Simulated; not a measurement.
# TlBiSe2 (R-3m): elastic constants with PBEsol

Aim: the elastic constants of TlBiSe2 with PBEsol.

All numbers are computed with an electronic-structure code; they aren't measurements. Logs are shortened: lines on timing, memory, paths and dates and some standing lists are left out, and cuts for length are marked.

### Step 1. Starting point

The structure is trigonal, space group R-3m (No. 166). The conventional cell has a = 4.282 Å, b = 4.282 Å, c = 22.755 Å, α = 90.00°, β = 90.00°, γ = 120.00°. Bi (site symmetry -3m) is surrounded by 6 Se at 2.97 Å. Tl (site symmetry -3m) has 6 Se at 3.28 Å as nearest neighbours. Se (site symmetry 3m) is surrounded by 3 Bi at 2.97 Å and 3 Tl at 3.28 Å.

The cell comes from a database or a generator and needn't be the stable form of this composition.

### Step 2. Elastic constants, PBEsol

input.yaml

```yaml
crystal:
  lattice:
    - [2.1411642013, 1.236201728, 7.58498069]
    - [-2.1411642013, 1.236201728, 7.58498069]
    - [0.0, -2.472403456, 7.58498069]
  atoms:
    - { symbol: Bi, position: [0.0, 0.0, 0.0] }
    - { symbol: Tl, position: [0.5, 0.5, 0.5] }
    - { symbol: Se, position: [0.26119637, 0.26119637, 0.26119637] }
    - { symbol: Se, position: [0.73880363, 0.73880363, 0.73880363] }
hamiltonian:
  xc: pbesol
  pseudopotentials: { kind: paw }
kpoints:
  mp_grid: { grid: [5, 5, 5] }
scf:
  occupations: { method: fermi_dirac, width: 0.05 }
output:
  forces: true
  stress: true
elastic:
  mode: clamped_ion
  stencil: two_point
```

Potentials or basis: built-in PAW.

Launch:

```console
$ dft run input.yaml --threads 2 --pin off --max-ram 5632MiB --backend cpu --events-out ev --progress --plain --runs-dir out
```

Log:

```text
Warning: RAYON_NUM_THREADS=2 ignored (pool sized by the plan → 2); use --threads N
Engine: dft, x86_64-unknown-linux-gnu
Pseudopotentials: kind: paw
Pseudopotential: Bi, paw, valence charge 15, recommended cutoff 420 eV (normal), Bi.paw
Pseudopotential: Tl, paw, valence charge 13, recommended cutoff 420 eV (normal), Tl.paw
Pseudopotential: Se, paw, valence charge 16, recommended cutoff 420 eV (normal), Se.paw
Functional definition: PBEsol
  exchange = pbesol_x
  correlation = pbesol_c
Crystal: 4 atoms, lattice volume = 120.461 Å³
Basis set: ecut = 420 eV, 2347 PW (Γ), exchange–correlation on 108×108×108 points (8 copies of the dense FFT grid, shifted against one another)
Bands: 36, of which v1, the nominal top of the filled ones, is band 30 counted from 1 (29 counted from 0)
Symmetry: 12 space group operations
Space group: R-3m (ITA 166), of the structure as read, at distance tolerance 4.9e-5 Å
k-points: 19 of 125
Non-local potential: Bi, projectors of the file, l = 0: 2, l = 1: 2, l = 2: 2, l = 3: 2
Non-local potential: Tl, projectors of the file, l = 0: 2, l = 1: 2, l = 2: 2, l = 3: 1
Non-local potential: Se, projectors of the file, l = 0: 2, l = 1: 2, l = 2: 3, l = 3: 1
PAW form: soft (Blöchl's): semilocal exchange-correlation on the pseudo side does not see the compensation charge
PAW frozen core: Bi, regenerated for the run's functional, and the local potential with it (the file was generated under x = pbe(κ = 0.804, μ = 0.2195149727645171), c = pbe(β = 0.06672455060314922))
PAW frozen core: Tl, regenerated for the run's functional, and the local potential with it (the file was generated under x = pbe(κ = 0.804, μ = 0.2195149727645171), c = pbe(β = 0.06672455060314922))
PAW frozen core: Se, regenerated for the run's functional, and the local potential with it (the file was generated under x = pbe(κ = 0.804, μ = 0.2195149727645171), c = pbe(β = 0.06672455060314922))
PAW one-centre angular grid: Bi, 590 points (default); XC on 64 Gauss nodes
PAW one-centre angular grid: Tl, 590 points (default); XC on 64 Gauss nodes
PAW one-centre angular grid: Se, 590 points (default); XC on 64 Gauss nodes
Initial density: superposition of atomic densities (neutral atoms: chi_scale 0, normalization atom), corrected by the library's trained network
Initial wavefunctions: pseudopotential atomic-orbital guess
Functional: x = pbesol(κ = 0.804, μ = 0.12345679012345678), c = pbesol(β = 0.046)
SCF iter   1: F=—  HF=-34387.768332 eV  |F-HF|=—  |Δ(HF+E_count)|=         —  Δρ=3.06e-3  dr2=2.16e-2  ethr=1.77e-3  ⟨swp⟩=7.6  Hψ=2879  notcnv=0
preconditioner: auto → Kerker (q_TF=auto, 2.429 Å⁻¹)  [metal: Δε(μ)=0.084 eV  Ē_g=10.540 eV  σ=0.050 eV  W_gap=0.40  n_scr=28 (ndim 8)  ℏωp=18.5 eV  f_vac=0.037  D(μ)=0.14/eV (n_scr^D=0)]
SCF iter   2: F=—  HF=-34387.761207 eV  |F-HF|=—  |Δ(HF+E_count)|=   7.12e-3  Δρ=1.47e-3  dr2=4.60e-3  ethr=3.60e-5  ⟨swp⟩=2.5  Hψ=1372  notcnv=0  defer=4
preconditioner: auto → Resta (q_TF=auto, 2.429 Å⁻¹)  ε∞=4.1  [insulator: Δε(μ)=0.111 eV  Ē_g=10.555 eV  σ=0.050 eV  W_gap=0.51  n_scr=28 (ndim 8)  ℏωp=18.5 eV  f_vac=0.037  D(μ)=0.12/eV (n_scr^D=0)  ε∞_Penn≈4.1]
SCF iter   3: F=—  HF=-34387.760114 eV  |F-HF|=—  |Δ(HF+E_count)|=   1.09e-3  Δρ=4.73e-4  dr2=4.30e-4  ethr=7.66e-6  ⟨swp⟩=2.1  Hψ=800  notcnv=0  defer=7
SCF iter   4: F=—  HF=-34387.760097 eV  |F-HF|=—  |Δ(HF+E_count)|=   1.61e-5  Δρ=1.68e-4  dr2=2.98e-5  ethr=7.16e-7  ⟨swp⟩=2.0  Hψ=917  notcnv=0  defer=7
SCF iter   5: F=—  HF=-34387.760101 eV  |F-HF|=—  |Δ(HF+E_count)|=   3.07e-6  Δρ=3.54e-5  dr2=1.93e-6  ethr=4.97e-8  ⟨swp⟩=2.0  Hψ=1209  notcnv=0  defer=7
SCF iter   6: F=—  HF=-34387.760027 eV  |F-HF|=—  |Δ(HF+E_count)|=   7.36e-5  Δρ=1.34e-5  dr2=2.61e-7  ethr=3.22e-9  ⟨swp⟩=2.0  Hψ=1231  notcnv=0  defer=7
SCF iter   7: F=—  HF=-34387.760027 eV  |F-HF|=—  |Δ(HF+E_count)|=   2.85e-8  Δρ=4.44e-6  dr2=3.68e-8  ethr=4.36e-10  ⟨swp⟩=2.0  Hψ=1231  notcnv=0  defer=7
SCF iter   8: F=—  HF=-34387.760027 eV  |F-HF|=—  |Δ(HF+E_count)|=   4.25e-8  Δρ=1.10e-6  dr2=2.41e-9  ethr=6.13e-11  ⟨swp⟩=2.0  Hψ=908  notcnv=0  defer=7
SCF iter   9: F=—  HF=-34387.760027 eV  |F-HF|=—  |Δ(HF+E_count)|=   2.06e-9  Δρ=3.04e-7  dr2=1.79e-10  ethr=4.02e-12  ⟨swp⟩=2.7  Hψ=1136  notcnv=0  defer=7
SCF iter  10: F=—  HF=-34387.760027 eV  |F-HF|=—  |Δ(HF+E_count)|=  1.60e-10  Δρ=6.80e-8  dr2=1.19e-11  ethr=2.98e-13 (applied; sched 1.00e-12)  ⟨swp⟩=2.0  Hψ=993  notcnv=0  defer=24
SCF iter  11: F=—  HF=-34387.760027 eV  |F-HF|=—  |Δ(HF+E_count)|=    0.00e0  Δρ=2.27e-8  dr2=9.68e-13  ethr=1.99e-14 (applied; sched 1.00e-12)  ⟨swp⟩=2.0  Hψ=1198  notcnv=0  defer=24
SCF iter  12: F=—  HF=-34387.760027 eV  |F-HF|=—  |Δ(HF+E_count)|=  7.28e-12  Δρ=7.72e-9  dr2=1.05e-13  ethr=1.00e-12  ⟨swp⟩=9.2  Hψ=2954  notcnv=0
SCF iter  13: F=-34387.760027 eV  HF=-34387.760027 eV  |F-HF|=7.28e-12  |Δ(HF+E_count)|=  7.28e-12  Δρ=1.69e-9  dr2=3.42e-15  ethr=1.00e-12  ⟨swp⟩=4.0  Hψ=2420  notcnv=0
SCF 1 converged in 13 iterations: F = -34387.760027 eV  dr2 = 3.42e-15
Crystal: 4 atoms, lattice volume = 120.220 Å³
Basis set: ecut = 420 eV, 2343 PW (Γ), exchange–correlation on 108×108×108 points (8 copies of the dense FFT grid, shifted against one another)
Symmetry: 4 space group operations
k-points: 39 of 125
Initial density: handed on by an earlier stage of this run
Initial wavefunctions: those handed on with the density
[... 14 lines left out ...]
iter 1 solved again at ethr=4.65e-10 eV; its pass at ethr=3.10e-3 eV (dr2=2.79e-7 eV) is discarded
SCF iter   1: F=—  HF=-34387.757401 eV  |F-HF|=—  |Δ(HF+E_count)|=         —  Δρ=1.05e-4  dr2=2.79e-7  ethr=4.65e-10  ⟨swp⟩=2.2  Hψ=6205  notcnv=0  defer=46
preconditioner: auto → Resta (q_TF=auto, 2.428 Å⁻¹)  ε∞=4.1  [insulator: Δε(μ)=0.131 eV  Ē_g=10.556 eV  σ=0.050 eV  W_gap=0.58  n_scr=28 (ndim 8)  ℏωp=18.5 eV  f_vac=0.034  D(μ)=0.11/eV (n_scr^D=0)  ε∞_Penn≈4.1]
[... 44 lines left out ...]
SCF iter   6: F=—  HF=-34387.759976 eV  |F-HF|=—  |Δ(HF+E_count)|=  1.46e-11  Δρ=7.80e-8  dr2=1.13e-11  ethr=8.16e-14 (applied; sched 1.00e-12)  ⟨swp⟩=2.0  Hψ=2525  notcnv=0  defer=50
SCF iter   7: F=—  HF=-34387.759976 eV  |F-HF|=—  |Δ(HF+E_count)|=  7.28e-12  Δρ=3.54e-8  dr2=2.81e-12  ethr=1.88e-14 (applied; sched 1.00e-12)  ⟨swp⟩=2.0  Hψ=2524  notcnv=0  defer=50
SCF iter   8: F=—  HF=-34387.759976 eV  |F-HF|=—  |Δ(HF+E_count)|=  7.28e-12  Δρ=1.23e-8  dr2=2.62e-13  ethr=4.68e-15 (applied; sched 1.00e-12)  ⟨swp⟩=2.5  Hψ=2181  notcnv=0  defer=50
SCF iter   9: F=-34387.759976 eV  HF=-34387.759976 eV  |F-HF|=7.28e-12  |Δ(HF+E_count)|=  7.28e-12  Δρ=2.03e-9  dr2=5.80e-15  ethr=1.00e-12  ⟨swp⟩=4.0  Hψ=4677  notcnv=0
SCF 6 converged in 9 iterations: F = -34387.759976 eV  dr2 = 5.80e-15
iter 1 solved again at ethr=4.57e-10 eV; its pass at ethr=3.10e-3 eV (dr2=2.74e-7 eV) is discarded
SCF iter   1: F=—  HF=-34387.759886 eV  |F-HF|=—  |Δ(HF+E_count)|=         —  Δρ=1.05e-4  dr2=2.74e-7  ethr=4.57e-10  ⟨swp⟩=2.0  Hψ=5797  notcnv=0  defer=45
SCF iter   2: F=—  HF=-34387.759951 eV  |F-HF|=—  |Δ(HF+E_count)|=   6.57e-5  Δρ=5.29e-5  dr2=6.96e-8  ethr=4.57e-10  ⟨swp⟩=2.0  Hψ=1494  notcnv=0  defer=45
SCF iter   3: F=—  HF=-34387.759974 eV  |F-HF|=—  |Δ(HF+E_count)|=   2.31e-5  Δρ=5.49e-7  dr2=2.83e-10  ethr=1.16e-10  ⟨swp⟩=2.0  Hψ=1480  notcnv=0  defer=45
SCF iter   4: F=—  HF=-34387.759974 eV  |F-HF|=—  |Δ(HF+E_count)|=   1.22e-9  Δρ=7.84e-8  dr2=8.74e-12  ethr=4.72e-13 (applied; sched 1.00e-12)  ⟨swp⟩=2.0  Hψ=2524  notcnv=0  defer=46
SCF iter   5: F=—  HF=-34387.759974 eV  |F-HF|=—  |Δ(HF+E_count)|=  1.46e-11  Δρ=4.62e-8  dr2=3.07e-12  ethr=1.46e-14 (applied; sched 1.00e-12)  ⟨swp⟩=2.0  Hψ=2525  notcnv=0  defer=50
SCF iter   6: F=—  HF=-34387.759974 eV  |F-HF|=—  |Δ(HF+E_count)|=  1.46e-11  Δρ=1.89e-8  dr2=6.70e-13  ethr=5.12e-15 (applied; sched 1.00e-12)  ⟨swp⟩=2.0  Hψ=1629  notcnv=0  defer=50
SCF iter   7: F=—  HF=-34387.759974 eV  |F-HF|=—  |Δ(HF+E_count)|=    0.00e0  Δρ=8.32e-9  dr2=2.43e-13  ethr=1.12e-15 (applied; sched 1.00e-12)  ⟨swp⟩=2.0  Hψ=1650  notcnv=0  defer=50
SCF iter   8: F=-34387.759974 eV  HF=-34387.759974 eV  |F-HF|=7.28e-12  |Δ(HF+E_count)|=  1.46e-11  Δρ=2.52e-9  dr2=1.83e-14  ethr=1.00e-12  ⟨swp⟩=4.0  Hψ=4156  notcnv=0
SCF 7 converged in 8 iterations: F = -34387.759974 eV  dr2 = 1.83e-14
SCF converged after 13 iterations
Free energy (F): -34387.760027 eV
Harris-Foulkes:  -34387.760027 eV  (|F-HF|=7.28e-12)
Internal energy: -34387.759178 eV  (E = F + TS)
E sigma→0 (E₀):  -34387.759602 eV
Entropy (-TS):   -0.000849 eV (-0.212 meV/atom)
Fermi energy:    8.138032 eV
--- Per-component energies (eV) ---
  E_band       = -906.836246
  E_kinetic    = 868.847484
  E_local      = -7690.099897  (includes V_loc(G=0)·N_el)
  E_nonlocal   = -301.633390
  E_hartree    = 3410.569594
  E_xc         = -585.896905
  E_vxc        = -482.280403  (∫ρ·V_xc dr)
  E_paw        = -24260.733002  (= ΣΔE_a)
  E_vpaw       = -122.807617  (= ΣTr[D̂ρ^β])
  E_aug_tail   = -0.001610  (compensation charges beyond the density's cutoff)
  E_ewald      = -5830.956369
  E_core_change = 2.144918  (= ΣΔE_core)
  E_smearing   = -0.000849  (= −TS)
  E_closure    = -0.000000  (closes the sum)
  Σ components = -34387.760027   (vs F -34387.760027, Δ=0.00e0)
--- Forces (eV/Å), atoms counted from 1 ---
  atom   1  Bi    -0.00000000    -0.00000000     0.00000000
  atom   2  Tl    -0.00000000     0.00000000     0.00000000
  atom   3  Se     0.00000000    -0.00000000    -0.06815992
  atom   4  Se    -0.00000000     0.00000000     0.06815992
  max |Σ_I F_I| component: 1.39e-17 eV/Å
--- Stress (GPa, compression-positive) ---
       -1.600773       0.000000       0.000000
        0.000000      -1.600773       0.000000
        0.000000       0.000000      -1.875366
  P = ⅓ Tr σ = -1.6923 GPa (-16.923 kbar)
--- Band table (eV; the first three rows and the last of 19) ---
  k-point 0: bands = ["-39.1432", "-39.1432", "-39.1432", "-39.1432", "-39.1417", "-39.1416", "-39.1410", "-39.1410", "-39.1409", "-39.1409", "-14.9254", "-14.9254", "-14.9211", "-14.9119", "-14.9119", "-5.8434", "-4.3523", "-2.7297", "-2.7297", "-2.6918", "-2.6606", "-2.6606", "-1.2645", "2.5171", "6.1047", "6.1488", "6.1488", "6.7846", "6.7846", "8.0729", "8.2026", "9.7111", "9.7111", "13.0781", "13.6299", "13.6299"]
  k-point 1: bands = ["-39.1432", "-39.1432", "-39.1432", "-39.1432", "-39.1416", "-39.1416", "-39.1410", "-39.1409", "-39.1409", "-39.1409", "-14.9298", "-14.9202", "-14.9176", "-14.9143", "-14.9114", "-5.5312", "-4.2723", "-2.7273", "-2.7023", "-2.6718", "-2.6645", "-2.6449", "-1.4714", "2.3103", "4.7418", "5.5942", "5.9799", "6.6833", "6.8665", "7.1931", "9.6586", "10.2634", "10.3848", "12.1954", "12.6179", "13.0045"]
  k-point 2: bands = ["-39.1433", "-39.1432", "-39.1432", "-39.1432", "-39.1416", "-39.1416", "-39.1409", "-39.1409", "-39.1409", "-39.1408", "-14.9387", "-14.9199", "-14.9175", "-14.9084", "-14.9049", "-4.7541", "-4.2075", "-2.7383", "-2.6828", "-2.6568", "-2.6450", "-2.6109", "-2.1762", "2.4569", "3.6960", "5.0051", "5.6559", "6.1450", "6.2753", "6.4281", "10.2087", "10.6277", "11.0853", "12.0021", "12.5993", "12.9893"]
  k-point 18: bands = ["-39.1432", "-39.1432", "-39.1432", "-39.1432", "-39.1416", "-39.1416", "-39.1410", "-39.1409", "-39.1409", "-39.1409", "-14.9298", "-14.9202", "-14.9176", "-14.9143", "-14.9114", "-5.4888", "-4.3531", "-2.7546", "-2.7022", "-2.6799", "-2.6719", "-2.6644", "-1.3126", "2.3017", "4.7912", "5.4998", "5.5300", "6.8749", "6.9958", "7.7300", "9.1007", "10.1597", "10.2136", "12.0736", "12.8256", "13.1756"]
--- Elastic constants: 3 strain directions × 2 members + reference (group order 12) ---
  dense FFT box of the reference and of every strained cell: 54×54×54
  strains applied: 11, 33, 23; error gains: componentwise 1.00 (the most a stress slope's error grows in a printed constant), spectral 1.41 (1 for all six strains in a standard setting)
  C = ∂σ_k/∂η_j (tension-positive GPa; Voigt order 11 22 33 23 13 12):
        77.941     20.269     32.661     19.736      0.000     -0.000
        20.269     77.941     32.661    -19.736     -0.000      0.000
        32.386     32.386     60.882     -0.000      0.000     -0.000
        19.737    -19.737     -0.000     40.276     -0.000      0.000
        -0.000      0.000      0.000      0.000     40.276     19.737
         0.000     -0.000      0.000      0.000     19.736     28.836
  reference stress σ⁰ (GPa):      1.601      1.601      1.875     -0.000     -0.000     -0.000
  C* (energy form; C + prestress term) asymmetry max|C*_kj − C*_jk| = 9.484e-4 GPa — a small one proves nothing (zero by symmetry where the batch's group is 432, −43m or m−3m); a large one is finite-difference/SCF noise where every solve meets its electron count
  moduli (Voigt/Reuss/Hill, GPa): K = 43.04/42.99/43.02   G = 30.64/20.33/25.49   E = 63.85   ν = 0.253
  mechanically stable: yes (min eigenvalue of sym C = 14.01 GPa)
  strain η (Voigt 11):  stress-route row diagonal C_11 = 77.94 GPa, energy-path curvature d²(F+E_count+ΔE)/dδ²/Ω₀ = 77.91 GPa
         δ    σ_11 (GPa)             F (eV)   n_scf  n_hpsi   n_pw
    -2.000e-3       1.4440      -34387.7623238      10   28676   2360
     2.000e-3       1.7557      -34387.7575121       9   24303   2372
  strain η (Voigt 33):  stress-route row diagonal C_33 = 60.88 GPa, energy-path curvature d²(F+E_count+ΔE)/dδ²/Ω₀ = 60.62 GPa
         δ    σ_33 (GPa)             F (eV)   n_scf  n_hpsi   n_pw
    -2.000e-3       1.7534      -34387.7627661      10   14274   2360
     2.000e-3       1.9969      -34387.7571265       9   11876   2367
  strain η (Voigt 23):  stress-route row diagonal C_44 = 40.28 GPa, energy-path curvature d²(F+E_count+ΔE)/dδ²/Ω₀ = 39.27 GPa
         δ    σ_23 (GPa)             F (eV)   n_scf  n_hpsi   n_pw
    -2.000e-3      -0.0803      -34387.7599764       9   28132   2363
     2.000e-3       0.0808      -34387.7599743       8   22113   2363
```

Wall time 41 s (2 threads of Intel Xeon at 2.70GHz, shared host); peak memory 0.63 GiB.

What came out:

```
Free energy            : -34387.7600 eV
Pressure               : -1.7 GPa
Largest force          : 0.068 eV/Å
Band gap on the k mesh : 0.13 eV, direct
Voigt bulk modulus     : 43 GPa
```

Forces on the atoms (eV/Å):
```
Bi   0.000  0.000  0.000
Tl   0.000  0.000  0.000
Se   0.000  0.000 -0.068
Se   0.000  0.000  0.068
```

Stress tensor (GPa, compression positive):
```
-1.60  0.00  0.00
 0.00 -1.60  0.00
 0.00  0.00 -1.88
```

Elastic tensor in Voigt notation (GPa, ions clamped, in the Cartesian axes of the cell as first typed):
```
 78  20  33  20   0   0
 20  78  33 -20   0   0
 32  32  61   0   0   0
 20 -20   0  40   0   0
  0   0   0   0  40  20
  0   0   0   0  20  29
```

Caveat: odd divisions of the mesh miss points on the zone boundary, where band edges often lie, so the gap on the mesh can be too wide; spin-orbit coupling is left out, which as a rule narrows the gap of such compounds by several tenths of an eV; the PAW data sets come from PBE, with cores solved anew for the run's functional, which leaves a small shift of forces and pressure.
